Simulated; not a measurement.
Mg3Sb2:

```xyz
5
Lattice="4.5820 0.0000 0.0000 -2.2910 3.9681 0.0000 0.0000 0.0000 7.2440" Properties=species:S:1:pos:R:3 pbc="T T T"
Sb    2.2910    1.3227    5.5417
Sb    0.0000    2.6454    1.7023
Mg    0.0000    0.0000    0.0000
Mg    2.2910    1.3227    2.6803
Mg    0.0000    2.6454    4.5637
```

| Quantity | Value |
| --- | --- |
| Program | unnamed code |
| Task | relaxation of cell and atoms |
| Functional | PBE |
| Potentials or basis | NC |
| Cutoff | 1143 eV (not typed: the program's choice for these potentials) |
| k mesh | 7 × 7 × 4 |
| Occupations | fermi-dirac, width 0.05 eV |
| Spin | no spin polarisation |

At the start: volume 26.34 Å³/atom.

Problem. Where does the relaxation end?

Solution. It ends after 5 steps and the volume is 26.59 Å³/atom (+0.9 %); space group P-3m1 (No. 164, to 0.05 Å).

Step by step:
```tsv
step	energy change (eV)	largest force (eV/Å)	volume (Å³)
1	0.0000	0.4816	131.71
2	-0.0114	0.3674	133.64
3	-0.0375	0.0292	133.17
4	-0.0377	0.0053	132.96
5	-0.0378	0.0053	132.96
```

Final structure:
```cif
data_structure
_symmetry_space_group_name_H-M 'P 1'
_symmetry_Int_Tables_number 1
_cell_length_a 4.5958
_cell_length_b 4.5958
_cell_length_c 7.2687
_cell_angle_alpha 90.000
_cell_angle_beta 90.000
_cell_angle_gamma 120.000
_cell_volume 132.96
loop_
_atom_site_label
_atom_site_type_symbol
_atom_site_fract_x
_atom_site_fract_y
_atom_site_fract_z
_atom_site_occupancy
Sb1 Sb 0.66667 0.33333 0.77455 1
Sb2 Sb 0.33333 0.66667 0.22545 1
Mg1 Mg 0.00000 0.00000 0.00000 1
Mg2 Mg 0.66667 0.33333 0.36798 1
Mg3 Mg 0.33333 0.66667 0.63202 1
```

Caveat: the plane-wave basis is chosen anew once the cell has moved, so the energies of steps on either side of that aren't comparable.

Time and hardware: the PBE cell relaxation behind this (5 atoms in its input) took 1.7 min of wall time on 2 threads of Arm Neoverse V1, with a peak memory of 0.86 GiB. Command: `dft run input.yaml --threads 2 --pin off --max-ram 5632MiB --backend cpu --events-out ev --progress --plain --runs-dir out`. The host was shared with other jobs. The program was a development build.
